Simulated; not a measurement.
# ScPd3: further runs on the relaxed cell

One table from this session's results is given with a row withheld; the runs are named, their logs left out.

Computed with an electronic-structure code (DFT PBE, scalar-relativistic, plane waves, PAW, unless a step's input says otherwise).

1 further run of the same task is left out (set aside as unsound or not needed).

### Starting point

It takes space group Pm-3m (No. 221, cubic). The conventional cell has a = 4.008 Å, b = 4.008 Å, c = 4.008 Å, α = 90.00°, β = 90.00°, γ = 90.00°. Sc (site symmetry m-3m) has 12 Pd at 2.83 Å as nearest neighbours. Pd (site symmetry 4/mmm) has 8 Pd at 2.83 Å and 4 Sc at 2.83 Å as nearest neighbours.

Coordinates:

```cif
data_structure
_symmetry_space_group_name_H-M 'P 1'
_symmetry_Int_Tables_number 1
_cell_length_a 4.0076
_cell_length_b 4.0076
_cell_length_c 4.0076
_cell_angle_alpha 90.000
_cell_angle_beta 90.000
_cell_angle_gamma 90.000
_cell_volume 64.36
loop_
_atom_site_label
_atom_site_type_symbol
_atom_site_fract_x
_atom_site_fract_y
_atom_site_fract_z
_atom_site_occupancy
Sc1 Sc 0.00000 0.00000 0.00000 1
Pd1 Pd 0.00000 0.50000 0.50000 1
Pd2 Pd 0.50000 0.00000 0.50000 1
Pd3 Pd 0.50000 0.50000 0.00000 1
```

This cell was relaxed beforehand with the same method: volume 16.09 Å³/atom, gap on the mesh none (metal).

The first run:

Contents of input.yaml:

```yaml
crystal:
  lattice:
    - [4.0075583261, 0.0, 0.0]
    - [0.0, 4.0075583261, 0.0]
    - [0.0, 0.0, 4.0075583261]
  atoms:
    - { symbol: Sc, position: [0.0, 0.0, 0.0] }
    - { symbol: Pd, position: [0.0, 0.5, 0.5] }
    - { symbol: Pd, position: [0.5, 0.0, 0.5] }
    - { symbol: Pd, position: [0.5, 0.5, 0.0] }
basis:
  ecutwfc: 420
kpoints:
  mp_grid: { grid: [10, 10, 10] }
  band_path:
    path:
      - [[0.0, 0.0, 0.0], [0.0, 0.5, 0.0], [0.5, 0.5, 0.0], [0.0, 0.0, 0.0], [0.5, 0.5, 0.5], [0.0, 0.5, 0.0]]
      - [[0.5, 0.5, 0.5], [0.5, 0.5, 0.0]]
    npoints: 14
hamiltonian:
  xc: pbe
scf:
  occupations: { method: gaussian, width: 0.1 }
output:
  forces: true
  stress: true
  eigenvalues: true
  populations: true
  dos: { projected: true, de: 0.02, nscf_kmesh: { grid: [15, 15, 15] } }
  bader: true
```

Steps of the session up to this table: Electronic structure at the relaxed geometry; Back to the database's cell; The cell scaled to 0.97 of its volume; The cell scaled to 1.03 of its volume; The cell scaled to 0.94 of its volume; Volume × 1.06; Point at V/V0 = 0.91; Point at V/V0 = 1.10; The cell scaled to 0.88 of its volume.

One table of the session follows, with a row left open; its other results are not shown here.

It belongs to the step «Fit of the equation of state». 

| volume (Å³/atom) | energy above the lowest point (meV/atom) | pressure (GPa) |
| --- | --- | --- |
| 14.160 | 134.8 | 25.32 |
| 14.643 | 71.0 | 17.20 |
| 15.125 | 29.6 | 10.41 |
| 15.608 | 7.0 | 4.74 |
| 16.091 | 0.0 | 0.00 |
| 16.574 | 6.1 | -3.97 |
| 17.056 | ? | ? |
| 17.700 | 60.0 | -10.90 |

Estimate the missing values for volume (Å³/atom) = 17.056.

Worked estimate for «energy above the lowest point (meV/atom)». A straight line through the neighbours (16.574, 6.1) and (17.700, 60.0) gives 6.1 + (60.0 − 6.1) × (17.056 − 16.574) / (17.700 − 16.574) = 29.2; a parabola fitted to 3 rows on both sides gives 22.4.

The run gave: energy above the lowest point (meV/atom): 23.2; pressure (GPa): -7.30. In «energy above the lowest point (meV/atom)» the line misses by +6.0 and the parabola by -0.8.

To keep in mind: The projections leave out shells that the potentials don't hold, such as empty d states.

Wall times with 4 atoms in the input, where recorded: PBE single point (9 runs), 6.2 to 38 s each; PBE cell relaxation, 42 s. They ran on one thread (processor not recorded). The times give a sense of scale, and aren't a controlled comparison. The program was a development build.
